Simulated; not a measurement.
SrAl3P2H7O14 — 87Sr nuclear quadrupole resonance

Cell: a Materials Project structure (computed, not necessarily an observed phase), taken as it stands.

```
CELL_PARAMETERS angstrom
3.58817 2.07163 5.44384
-3.58817 2.07163 5.44384
0.00000 -4.14326 5.44384
ATOMIC_POSITIONS crystal
Sr 0.00031 0.00031 0.00031
Al 0.99794 0.99794 0.50402
Al 0.50402 0.99794 0.99794
Al 0.99794 0.50402 0.99794
H 0.69511 0.69511 0.28651
H 0.28651 0.69511 0.69511
H 0.29292 0.72931 0.29292
H 0.69511 0.28651 0.69511
H 0.46264 0.46264 0.46264
H 0.29292 0.29292 0.72931
H 0.72931 0.29292 0.29292
P 0.69009 0.69009 0.69009
P 0.30540 0.30540 0.30540
O 0.84101 0.84101 0.48740
O 0.48740 0.84101 0.84101
O 0.84101 0.48740 0.84101
O 0.59553 0.59553 0.59553
O 0.11564 0.74041 0.74041
O 0.74041 0.74041 0.11564
O 0.25905 0.89349 0.25905
O 0.74041 0.11564 0.74041
O 0.25905 0.25905 0.89349
O 0.89349 0.25905 0.25905
O 0.40286 0.40286 0.40286
O 0.16082 0.51527 0.16082
O 0.16082 0.16082 0.51527
O 0.51527 0.16082 0.16082
```

Sites (sets of like atoms) are named by element and the number of their first atom in this list.

All values are calculated (DFT, PBE, plane waves and PAW, scalar-relativistic, 420 eV cutoff, Γ-centred 4×4×4 k-points, Fermi–Dirac smearing 0.02 eV), not measured.

87Sr: I = 9/2, Q = 305.0 mb (year-2017 value). Static lattice, zero field.

Task: The simulated lines lie at 1.67, 3.33, 5.00, 6.67 MHz. What are |C_Q|, η and |V_zz| at Sr?

Result: For I = 9/2 and η = 0 the lines are |C_Q|/24 times 1, 2, 3 and 4; η shifts the lowest up most. Here |C_Q| = 40.0 MHz, η = 0.00 and |V_zz| = 5.42 × 10²¹ V/m². The calculation gives V_zz negative; the lines don't show the sign. The site has 12 O at 2.70–2.83 Å.

An axis of threefold or higher order runs through Sr, so V_zz lies along it and η is zero.

Without spin–orbit coupling (the program notes it for Sr) the gradients can shift by some per cent, and by up to a factor of two, as the program warns.

The run took 43 s of wall time (43 s of CPU time) and 0.57 GiB at its peak, on 1 thread of Arm Neoverse V2 (aarch64; 8 cores open to the job, memory cap 2.5 GiB, no GPU), a shared host with a load of 0.4 a core.
